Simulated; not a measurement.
# SnS (Cmcm): convergence with k mesh

Aim: find how far k mesh must go before the results for SnS settle, at PBE. This setting moves, with any that are tied to it; all else stays.

Program: an electronic-structure code. These are calculated values, not measurements. Logs are shortened: lines on timing, memory, paths and dates and some standing lists are left out, and cuts for length are marked.

### 1 The structure

Symmetry: Cmcm, No. 63, orthorhombic system. The conventional cell has a = 4.148 Å, b = 11.480 Å, c = 4.177 Å, α = 90.00°, β = 90.00°, γ = 90.00°. Sn (site symmetry m2m) has 5 S at 2.63 to 2.96 Å as nearest neighbours. Around S (site symmetry m2m) lie 5 Sn at 2.63 to 2.96 Å.

Measurements of this composition are mostly on another form, of space group No. 62.

### 2 With k mesh 2 × 2 × 2

Input file input.yaml:

```yaml
crystal:
  lattice:
    - [2.074, -5.74, 0.0]
    - [2.074, 5.74, 0.0]
    - [0.0, 0.0, 4.177]
  atoms:
    - { symbol: Sn, position: [0.12, 0.88, 0.75] }
    - { symbol: Sn, position: [0.88, 0.12, 0.25] }
    - { symbol: S, position: [0.349, 0.651, 0.75] }
    - { symbol: S, position: [0.651, 0.349, 0.25] }
hamiltonian:
  xc: pbe
  pseudopotentials: { kind: nc, accuracy: standard }
kpoints:
  mp_grid: { grid: [2, 2, 2] }
scf:
  occupations: { method: methfessel_paxton, width: 0.1 }
output:
  forces: true
  stress: true
  eigenvalues: true
```

Potentials or basis: PseudoDojo standard (PBE files).

The run is started by

```
> dft run input.yaml --threads 2 --pin off --max-ram 5632MiB --backend cpu --events-out ev --progress --plain --runs-dir out
```

What it wrote:

```text
Warning: RAYON_NUM_THREADS=2 ignored (pool sized by the plan → 2); use --threads N
Engine: dft, x86_64-unknown-linux-gnu
Pseudopotentials: kind: nc
Pseudopotential: Sn, nc, valence charge 14, recommended cutoff 979.609905 eV (normal), Sn.nc.paw (PseudoDojo's, or run here from an input of PseudoDojo's; its table is named by hamiltonian.pseudopotentials.accuracy)
Pseudopotential: S, nc, valence charge 6, recommended cutoff 770 eV (normal), S.nc.paw (PseudoDojo's, or run here from an input of PseudoDojo's; its table is named by hamiltonian.pseudopotentials.accuracy)
Functional definition: PBE
  parameter kappa = 0.804
  parameter beta = 0.06672455060314922
  exchange = pbe_x(kappa = kappa, mu = beta*pi^2/3)
  correlation = pbe_c(beta = beta)
Crystal: 4 atoms, lattice volume = 99.452 Å³
Basis set: ecut = 979.609905 eV, 6931 PW (Γ), exchange–correlation on 128×128×90 points (8 copies of the dense FFT grid, shifted against one another)
Bands: 24, of which v1, the nominal top of the filled ones, is band 20 counted from 1 (19 counted from 0)
Symmetry: 8 space group operations
Space group: Cmcm (ITA 63), of the structure as read, at distance tolerance 4.6e-5 Å
k-points: 6 of 8
Non-local potential: Sn, projectors of the file, l = 0: 2, l = 1: 2, l = 2: 2, l = 3: 2
Non-local potential: S, projectors of the file, l = 0: 2, l = 1: 2, l = 2: 2
Initial density: superposition of atomic densities (chi_scale 0.1, normalization cell, long waves kept (reshape's long-wave potential 0.03 eV rms))
Initial wavefunctions: pseudopotential atomic-orbital guess
Functional: x = pbe(κ = 0.804, μ = 0.2195149727645171), c = pbe(β = 0.06672455060314922)
SCF iter   1: F=—  HF=-4890.601270 eV  |F-HF|=—  |Δ(HF+E_count)|=         —  Δρ=2.68e-2  dr2=9.37e-1  ethr=3.10e-3  ⟨swp⟩=7.0  Hψ=699  notcnv=0
preconditioner: auto → Resta (q_TF=auto, 2.344 Å⁻¹)  ε∞=3.2  [insulator: Δε(μ)=0.959 eV  Ē_g=16.039 eV  σ=0.100 eV  W_gap=1.00  n_scr=26 (ndim 8)  ℏωp=23.5 eV  f_vac=0.000  D(μ)=-0.00/eV (n_scr^D=0)  ε∞_Penn≈3.2]
SCF iter   2: F=—  HF=-4890.393126 eV  |F-HF|=—  |Δ(HF+E_count)|=   2.08e-1  S|Δr|=    0.00e0  Δρ=1.24e-2  dr2=1.43e-1  ethr=2.34e-3  ⟨swp⟩=2.8  Hψ=325  notcnv=0
SCF iter   3: F=—  HF=-4890.385014 eV  |F-HF|=—  |Δ(HF+E_count)|=   8.11e-3  S|Δr|=    0.00e0  Δρ=4.05e-3  dr2=1.48e-2  ethr=3.56e-4  ⟨swp⟩=2.3  Hψ=202  notcnv=0
SCF iter   4: F=—  HF=-4890.388731 eV  |F-HF|=—  |Δ(HF+E_count)|=   3.72e-3  S|Δr|=    0.00e0  Δρ=8.51e-4  dr2=8.67e-4  ethr=3.69e-5  ⟨swp⟩=3.0  Hψ=269  notcnv=0
SCF iter   5: F=—  HF=-4890.388966 eV  |F-HF|=—  |Δ(HF+E_count)|=   2.35e-4  S|Δr|=    0.00e0  Δρ=3.26e-4  dr2=9.76e-5  ethr=2.17e-6  ⟨swp⟩=2.0  Hψ=240  notcnv=0
SCF iter   6: F=—  HF=-4890.388939 eV  |F-HF|=—  |Δ(HF+E_count)|=   2.73e-5  S|Δr|=    0.00e0  Δρ=9.07e-5  dr2=8.85e-6  ethr=2.44e-7  ⟨swp⟩=2.0  Hψ=240  notcnv=0
SCF iter   7: F=—  HF=-4890.388949 eV  |F-HF|=—  |Δ(HF+E_count)|=   1.02e-5  S|Δr|=    0.00e0  Δρ=2.55e-5  dr2=4.79e-7  ethr=2.21e-8  ⟨swp⟩=2.0  Hψ=233  notcnv=0
SCF iter   8: F=-4890.388949 eV  HF=-4890.388949 eV  |F-HF|=1.89e-8  |Δ(HF+E_count)|=   3.20e-7  S|Δr|=    0.00e0  Δρ=4.32e-6  dr2=1.32e-8  ethr=2.50e-10  ⟨swp⟩=7.0  Hψ=722  notcnv=0
SCF 1 converged in 8 iterations: F = -4890.388949 eV  dr2 = 1.32e-8
SCF converged after 8 iterations
Stability not checked: this state was not tested for a lower state beside it, because cold or Methfessel-Paxton smearing, or corrected tetrahedra, fill the levels in a way that the test cannot read (fill_not_monotonic; see scf.lower_state_search)
Free energy (F): -4890.388949 eV
Harris-Foulkes:  -4890.388949 eV  (|F-HF|=1.89e-8)
Internal energy: -4890.388949 eV  (E = F + TS)
E sigma→0 (E₀):  -4890.388949 eV
Entropy (-TS):   0.000000 eV (0.000 meV/atom)
Fermi energy:    8.257879 eV
Step filling:    the computed levels leave a gap of 0.7834 eV = 7.8 smearing widths at the electron count; against every level under it full and every level over it empty, smearing changes F+E_penalty+E_count by +2.04e-6 meV and its σ→0 estimate by -1.40e-5 meV
--- Per-component energies (eV) ---
  E_band       = -208.156328
  E_kinetic    = 2768.405312
  E_local      = -2269.379652  (includes V_loc(G=0)·N_el)
  E_nonlocal   = -2057.672078
  E_hartree    = 1099.051913
  E_xc         = -1371.232860
  E_vxc        = -847.614664  (∫ρ·V_xc dr)
  E_ewald      = -3059.561584
  E_smearing   = 0.000000  (= −TS)
  E_closure    = 0.000000  (closes the sum)
  Σ components = -4890.388949   (vs F -4890.388949, Δ=0.00e0)
--- Forces (eV/Å), atoms counted from 1 ---
  atom   1  Sn     0.00000000    -0.69072954     0.00000000
  atom   2  Sn     0.00000000     0.69072954     0.00000000
  atom   3  S      0.00000000     1.07974723     0.00000000
  atom   4  S      0.00000000    -1.07974723     0.00000000
  max |Σ_I F_I| component: 0.00e0 eV/Å
--- Stress (GPa, compression-positive) ---
        1.999640       0.000000       0.000000
        0.000000      -3.293912       0.000000
        0.000000       0.000000       2.207123
  P = ⅓ Tr σ = 0.3043 GPa (3.043 kbar)
--- Band table (eV; the first three rows and the last of 6) ---
  k-point 0: bands = ["-13.3877", "-13.3856", "-13.3617", "-13.3562", "-13.3476", "-13.3212", "-13.3069", "-13.2993", "-13.2957", "-13.2626", "-5.2918", "-3.5944", "2.1950", "2.4300", "3.6131", "4.6300", "5.0820", "5.8926", "6.3816", "7.5277", "11.8960", "11.9302", "12.1184", "12.3857"]
  k-point 1: bands = ["-13.3765", "-13.3765", "-13.3695", "-13.3695", "-13.3208", "-13.3208", "-13.2995", "-13.2995", "-13.2885", "-13.2885", "-4.1978", "-4.1978", "1.1036", "1.1036", "4.5569", "4.5569", "6.3236", "6.3236", "7.6903", "7.6903", "9.2597", "9.2597", "10.0033", "10.0033"]
  k-point 2: bands = ["-13.3749", "-13.3743", "-13.3726", "-13.3628", "-13.3398", "-13.3196", "-13.3043", "-13.2971", "-13.2941", "-13.2680", "-4.2294", "-4.0518", "0.1636", "1.3179", "5.3820", "5.4048", "6.1564", "6.3497", "7.3096", "7.8616", "9.4315", "9.5036", "9.5471", "10.8392"]
  k-point 5: bands = ["-13.3757", "-13.3757", "-13.3667", "-13.3667", "-13.3308", "-13.3308", "-13.3022", "-13.3022", "-13.2783", "-13.2783", "-4.1307", "-4.1307", "0.4729", "0.4729", "6.1927", "6.1927", "6.3893", "6.3893", "6.9881", "6.9881", "9.9128", "9.9128", "10.5528", "10.5528"]
```

Run time: 3.5 s. Hardware: 2 threads of Intel Xeon at 2.50GHz (Skylake/Cascade Lake), shared host; peak memory 0.5 GiB.

What came out:

- Free energy: -4890.3889 eV
- Pressure: 0.3 GPa
- Largest force: 1.080 eV/Å
- Band gap on the k mesh: 0.78 eV, indirect (least direct gap 1.18 eV)

### 3 With k mesh 3 × 3 × 3

Edit input.yaml of step 2 so:

```diff
@@ -14,3 +14,3 @@
 kpoints:
-  mp_grid: { grid: [2, 2, 2] }
+  mp_grid: { grid: [3, 3, 3] }
 scf:
```

Potentials or basis: PseudoDojo standard (PBE files).

The run is started by

```
> dft run input.yaml --threads 2 --pin off --max-ram 5632MiB --backend cpu --events-out ev --progress --plain --runs-dir out
```

It took 4.1 s on 2 threads of Intel Xeon at 2.50GHz (Skylake/Cascade Lake), shared host; peak memory 0.5 GiB.

What came out:

```
Free energy            : -4891.0600 eV
Pressure               : -1.2 GPa
Largest force          : 0.449 eV/Å
Band gap on the k mesh : 1.11 eV, direct
```

### 4 With k mesh 4 × 4 × 4

Edit input.yaml of step 3 so:

```diff
@@ -14,3 +14,3 @@
 kpoints:
-  mp_grid: { grid: [3, 3, 3] }
+  mp_grid: { grid: [4, 4, 4] }
 scf:
```

The run is started by

```
> dft run input.yaml --threads 2 --pin off --max-ram 5632MiB --backend cpu --events-out ev --progress --plain --runs-dir out
```

It took 8.5 s on 2 threads of Intel Xeon at 2.50GHz (Skylake/Cascade Lake), shared host; peak memory 0.56 GiB.

What came out:

- Free energy: -4891.0961 eV
- Pressure: -1.4 GPa
- Largest force: 0.443 eV/Å
- Band gap on the k mesh: 0.82 eV, indirect (least direct gap 1.25 eV)

### 5 With k mesh 5 × 5 × 5

Edit input.yaml of step 4 so:

```diff
@@ -14,3 +14,3 @@
 kpoints:
-  mp_grid: { grid: [4, 4, 4] }
+  mp_grid: { grid: [5, 5, 5] }
 scf:
```

The run is started by

```
> dft run input.yaml --threads 2 --pin off --max-ram 5632MiB --backend cpu --events-out ev --progress --plain --runs-dir out
```

Run time: 11 s. Hardware: 2 threads of Intel Xeon at 2.50GHz (Skylake/Cascade Lake), shared host; peak memory 0.58 GiB.

Results:

| Property | Result |
| --- | --- |
| Free energy | -4891.0755 eV |
| Pressure | -1.4 GPa |
| Largest force | 0.408 eV/Å |
| Band gap on the k mesh | 1.00 eV, indirect (least direct gap 1.31 eV) |

### 6 With k mesh 6 × 6 × 6

Edit input.yaml of step 5 so:

```diff
@@ -14,3 +14,3 @@
 kpoints:
-  mp_grid: { grid: [5, 5, 5] }
+  mp_grid: { grid: [6, 6, 6] }
 scf:
```

Potentials or basis: PseudoDojo standard (PBE files).

The run is started by

```
> dft run input.yaml --threads 2 --pin off --max-ram 5632MiB --backend cpu --events-out ev --progress --plain --runs-dir out
```

Run time: 19 s. Hardware: 2 threads of Intel Xeon at 2.50GHz (Skylake/Cascade Lake), shared host; peak memory 0.67 GiB.

It converged, with:

```
Free energy            : -4891.0751 eV
Pressure               : -1.4 GPa
Largest force          : 0.416 eV/Å
Band gap on the k mesh : 0.66 eV, indirect (least direct gap 0.70 eV)
```

### 7 With k mesh 8 × 8 × 7

Edit input.yaml of step 6 so:

```diff
@@ -14,3 +14,3 @@
 kpoints:
-  mp_grid: { grid: [6, 6, 6] }
+  mp_grid: { grid: [8, 8, 7] }
 scf:
```

The run is started by

```
> dft run input.yaml --threads 2 --pin off --max-ram 5632MiB --backend cpu --events-out ev --progress --plain --runs-dir out
```

Wall time 30 s (2 threads of Intel Xeon at 2.50GHz (Skylake/Cascade Lake), shared host); peak memory 0.8 GiB.

It converged, with:

```yaml
Free_energy: -4891.0767 eV
Pressure: -1.4 GPa
Largest_force: 0.414 eV/Å
Band_gap_on_the_k_mesh: 0.71 eV, indirect (least direct gap 0.84 eV)
```

### 8 With k mesh 9 × 9 × 9

Edit input.yaml of step 7 so:

```diff
@@ -14,3 +14,3 @@
 kpoints:
-  mp_grid: { grid: [8, 8, 7] }
+  mp_grid: { grid: [9, 9, 9] }
 scf:
```

The run is started by

```
> dft run input.yaml --threads 2 --pin off --max-ram 5632MiB --backend cpu --events-out ev --progress --plain --runs-dir out
```

It took 45 s on 2 threads of Intel Xeon at 2.50GHz (Skylake/Cascade Lake), shared host; peak memory 0.95 GiB.

Results (log left out):

| Quantity | Value |
| --- | --- |
| Free energy | -4891.0768 eV |
| Pressure | -1.4 GPa |
| Largest force | 0.411 eV/Å |
| Band gap on the k mesh | 0.75 eV, direct |

### 9 With k mesh 11 × 11 × 11

Edit input.yaml of step 8 so:

```diff
@@ -14,3 +14,3 @@
 kpoints:
-  mp_grid: { grid: [9, 9, 9] }
+  mp_grid: { grid: [11, 11, 11] }
 scf:
```

Potentials or basis: PseudoDojo standard (PBE files).

The run is started by

```
> dft run input.yaml --threads 2 --pin off --max-ram 5632MiB --backend cpu --events-out ev --progress --plain --runs-dir out
```

Run time: 78 s. Hardware: 2 threads of Intel Xeon at 2.50GHz (Skylake/Cascade Lake), shared host; peak memory 1.3 GiB.

It converged, with:

```yaml
Free_energy: -4891.0771 eV
Pressure: -1.4 GPa
Largest_force: 0.410 eV/Å
Band_gap_on_the_k_mesh: 0.78 eV, indirect (least direct gap 1.05 eV)
```

### 10 Result

```csv
k mesh,"energy less the tightest run, at zero smearing (meV/atom)",pressure (GPa),largest force (eV/Å),gap on the mesh (eV),SCF cycles,CPU time (s),peak memory (GiB)
2 × 2 × 2,172.05,0.30,1.080,0.783,8,6.3,0.5
3 × 3 × 3,4.28,-1.25,0.449,1.111,7,7.5,0.5
4 × 4 × 4,-4.73,-1.40,0.443,0.818,8,16,0.56
5 × 5 × 5,0.42,-1.41,0.408,0.998,8,20,0.58
6 × 6 × 6,0.50,-1.38,0.416,0.663,8,37,0.67
8 × 8 × 7,0.11,-1.38,0.414,0.707,8,59,0.8
9 × 9 × 9,0.08,-1.39,0.411,0.747,8,89,0.95
11 × 11 × 11,0.00,-1.40,0.410,0.776,8,150,1.3
```

Against the tightest run, the energy stays within 1 meV/atom from 5 × 5 × 5 on; the pressure stays within 0.1 GPa from 4 × 4 × 4 on; the largest force stays within 0.005 eV/Å from 8 × 8 × 7 on. Not settled before the last step: the gap on the mesh (to 0.01 eV). Meshes of other sizes hit other points, so gaps and Fermi surfaces needn't settle smoothly. The tightest run that finished is the yardstick and may itself not be fully converged.

Caveats: odd divisions of the mesh miss points on the zone boundary, where band edges often lie, so the gap on the mesh can be too wide; spin-orbit coupling is left out, which moves the levels of the heavy elements; the cell was measured hot, at 905 K.
